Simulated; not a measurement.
SnS: Quadrupolar parameters

The cell is a Materials Project structure (computed, not necessarily an observed phase).

```cif
data_SnS
_symmetry_space_group_name_H-M 'Pnma'
_symmetry_Int_Tables_number 62
_cell_length_a 11.3920
_cell_length_b 3.9569
_cell_length_c 4.5328
_cell_angle_alpha 90.000
_cell_angle_beta 90.000
_cell_angle_gamma 90.000
loop_
_atom_site_label
_atom_site_type_symbol
_atom_site_symmetry_multiplicity
_atom_site_Wyckoff_symbol
_atom_site_fract_x
_atom_site_fract_y
_atom_site_fract_z
Sn Sn 4 c 0.6216 0.2500 0.3695
S S 4 c 0.3475 0.2500 0.0106
```

One atom of each set is listed.

All values are calculated (DFT, r2SCAN, plane waves and PAW, scalar-relativistic, 500 eV cutoff, Γ-centred 3×8×7 k-points, Fermi–Dirac smearing 0.01 eV), not measured.

Conventions: |V_zz| ≥ |V_yy| ≥ |V_xx|, η = (V_xx − V_yy)/V_zz, C_Q = eQV_zz/h.

S-33: I = 3/2, Q = -69.40 mb. Quadrupole moments are those of Pyykkö's year-2017 table.

Q: Give the quadrupolar parameters of the distinct sites.

A: 

```csv
site,atoms,first shell,V_zz (10²¹ V/m²),η,C_Q (MHz)
Sn,4,3 S at 2.63–2.65 Å,-13.79,0.29,–
S,4,3 Sn at 2.63–2.65 Å,-4.44,0.05,7.45
```

At Sn and S V_zz stands upright on the plane through its three neighbours (within 11°) in each case.

Sn has no stable isotope with a ground-state quadrupole moment in the table, so no C_Q is given.

Without spin–orbit coupling (the program notes it for Sn) the gradients can shift by some per cent, and by up to a factor of two, as the program warns. With these PAW files V_zz is typically within 2 to 3 % of all-electron values, but misses above 10 % occur on Sn.

Run time: the run behind this (8 atoms in its input) took 2.5 min on one thread of Arm Neoverse N1, with a peak memory of 1 GiB. The command was `dft run input.yaml --threads 1 --pin off --max-ram 3072MiB --backend cpu --events-out ev --progress --plain --runs-dir out`. The host was shared, so the time is rough. The program was a development build.
